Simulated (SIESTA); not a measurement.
Runs of SIESTA 5.4.2 on TiSeS. The cell holds a slab with vacuum, 6 atoms: a = 3.488 Å, b = 3.488 Å, c = 24.102 Å, α = 90.00°, β = 90.00°, γ = 120.00°. 

```csv
potentials or basis,gap on the mesh (eV),largest force (eV/Å),work function (eV)
"PseudoDojo 0.4 standard (PBE files), SZP (energy shift 0.003 Ry)",none,0.87,5.35
"PseudoDojo 0.4 standard (PBE files), SZ (energy shift 0.003 Ry)",none,(c),6.50
"PseudoDojo 0.4 standard (PBE files), DZDP (energy shift 0.003 Ry; two zetas on semicore shells)",none,0.66,5.29
"PseudoDojo 0.4 standard (PBE files), TZDP (energy shift 0.003 Ry; two zetas on semicore shells)",none,0.55,(b)
"PseudoDojo 0.4 standard (PBE files), DZP (energy shift 0.003 Ry; two zetas on semicore shells)",none,0.73,5.37
"PseudoDojo 0.4 standard (PBE files), DZ (energy shift 0.003 Ry; two zetas on semicore shells)",none,0.67,5.95
"PseudoDojo 0.4 standard (PBE files), TZP (energy shift 0.003 Ry; two zetas on semicore shells)",none,0.58,(a)
```

Alike in all rows: task single point; level PBE; no spin polarisation; cell as given; k mesh 6 × 6 × 1; smearing fermi-dirac 0.05 eV; grid cutoff 800 Ry; energy shift 0.003 Ry.

**Question.** Fill in the values left out.

**Answer.** (a) 5.32; (b) 5.27; (c) 0.59.

Caveats: the basis of atomic orbitals isn't converged, which shifts pressures, moduli and gaps; the basis has no polarisation orbitals (some runs).

A k mesh can miss the band edges, and the runs leave out spin-orbit coupling on Se.

A gap of «none» marks a metal or a gap under the smearing width.

Time and hardware: 7 timed runs behind this (PBE single point; inputs of 6 atoms) took 34 s to 3.7 min of wall time each (median 1.8 min), on one thread of Arm Neoverse V2. Launch command of the longest: `siesta < TiSeS.fdf > TiSeS.out 2>&1`. The hosts were shared, so the times are rough.
